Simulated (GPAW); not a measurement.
Runs of GPAW 26.7.0 on Hf. The structure is hexagonal, space group P6_3/mmc (No. 194). The conventional cell has a = 3.197 Å, b = 3.197 Å, c = 5.058 Å, α = 90.00°, β = 90.00°, γ = 120.00°. Hf (site symmetry -6m2) has 12 Hf at 3.13 to 3.20 Å as nearest neighbours. 

| task | level | potentials or basis | cell | k mesh | optimizer | fmax | max steps | convergence | gap on the mesh (eV) | pressure (GPa) | relaxed volume (Å³/atom) |
| --- | --- | --- | --- | --- | --- | --- | --- | --- | --- | --- | --- |
| relaxation of cell and atoms | PBEsol | PAW data sets generated in the run's folder for this functional, pw | relaxed | 8 × 8 × 5 | BFGS | 0.02 eV/Å | 60 | density=1e-05 forces=0.0001 | none | 0.1 | 21.72 |
| relaxation of cell and atoms | PBEsol+D3 | PAW data sets generated in the run's folder for this functional, pw | relaxed | 8 × 8 × 5 | BFGS | 0.02 eV/Å | 60 | density=1e-05 forces=0.0001 | none | 0.0 | (b) |
| relaxation of cell and atoms | PBEsol+D3(BJ) | PAW data sets generated in the run's folder for this functional, pw | relaxed | 8 × 8 × 5 | BFGS | 0.02 eV/Å | 60 | density=1e-05 forces=0.0001 | none | 0.0 | 21.01 |
| relaxation of cell and atoms | PBEsol+D3(BJ)+ATM | PAW data sets generated in the run's folder for this functional, pw | relaxed | 8 × 8 × 5 | BFGS | 0.02 eV/Å | 60 | density=1e-05 forces=0.0001 | none | 0.0 | 21.11 |
| relaxation of cell and atoms | PBEsol+D4 | PAW data sets generated in the run's folder for this functional, pw | relaxed | 8 × 8 × 5 | BFGS | 0.02 eV/Å | 60 | density=1e-05 forces=0.0001 | none | 0.1 | (a) |

Alike in all rows: no spin polarisation; cutoff (eV) 600; smearing fermi-dirac 0.05 eV.

Task: Fill in the values left out.

Result: (a) 21.55; (b) 21.14.

Caveats: the real-space grid changes only in steps as the cell moves; pairwise dispersion overbinds metals, which lowers pressure and volume (some runs).

A k mesh can miss the band edges, and the runs leave out spin-orbit coupling on Hf.

A gap of «none» marks a metal or a gap under the smearing width.

Run times: 5 timed runs behind this (inputs of 2 atoms) needed 70 s to 1.8 min of wall time each (median 1.7 min), on one thread of Arm Neoverse V1. Among them: PBEsol cell relaxation, 70 s; PBEsol+D4 cell relaxation, 72 s; PBEsol+D3(BJ) cell relaxation, 1.7 min; PBEsol+D3 cell relaxation, 1.8 min. The times give a sense of scale, and aren't a controlled comparison. The hosts were shared, so the times are rough.
